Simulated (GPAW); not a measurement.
The system is Cu.

```
Cu
1.0
     0.00000    1.80750    1.80750
     1.80750    0.00000    1.80750
     1.80750    1.80750    0.00000
Cu
1
Direct
  0.00000 0.00000 0.00000
```

* Program: GPAW 26.7.0
* Task: relaxation of cell and atoms
* Functional: revPBE
* Dispersion: D4
* Potentials or basis: the program's PAW data sets (release 1.2.1) made for this functional
* Cutoff: 600 eV
* Basis: pw
* k mesh: 13 × 13 × 13
* Occupations: fermi-dirac, width 0.05 eV
* Spin: no spin polarisation

At the start: pressure -5.9 GPa; volume 11.81 Å³/atom.

Q: How do energy, volume and symmetry change on relaxing?

A: Over 4 steps the energy falls by 8.3 meV/atom and the volume is 11.35 Å³/atom (-3.9 %); space group Fm-3m (No. 225, to 0.05 Å).

Step by step:
```
step  energy change (eV)  largest force (eV/Å)  pressure (GPa)  volume (Å³)
   1              0.0000                0.0000           -5.95        11.81
   2             -0.0061                0.0000           -3.28        11.59
   3             -0.0082                0.0000            0.23        11.34
   4             -0.0083                0.0000           -0.01        11.35
```

Final structure:
```cif
data_structure
_symmetry_space_group_name_H-M 'P 1'
_symmetry_Int_Tables_number 1
_cell_length_a 2.5227
_cell_length_b 2.5227
_cell_length_c 2.5227
_cell_angle_alpha 60.000
_cell_angle_beta 60.000
_cell_angle_gamma 60.000
_cell_volume 11.35
loop_
_atom_site_label
_atom_site_type_symbol
_atom_site_fract_x
_atom_site_fract_y
_atom_site_fract_z
_atom_site_occupancy
Cu1 Cu 0.00000 0.00000 0.00000 1
```

Caveat: with this Cu data set, volumes or pressures lay over 1.5 % or 2 GPa off other programs in two to four cells of ten; the real-space grid changes only in steps as the cell moves; pairwise dispersion overbinds metals, which lowers pressure and volume.

Timing: the revPBE+D4 cell relaxation behind this needed 41 s of wall time on one thread of Arm Neoverse V1. The host was shared, so the time is rough.
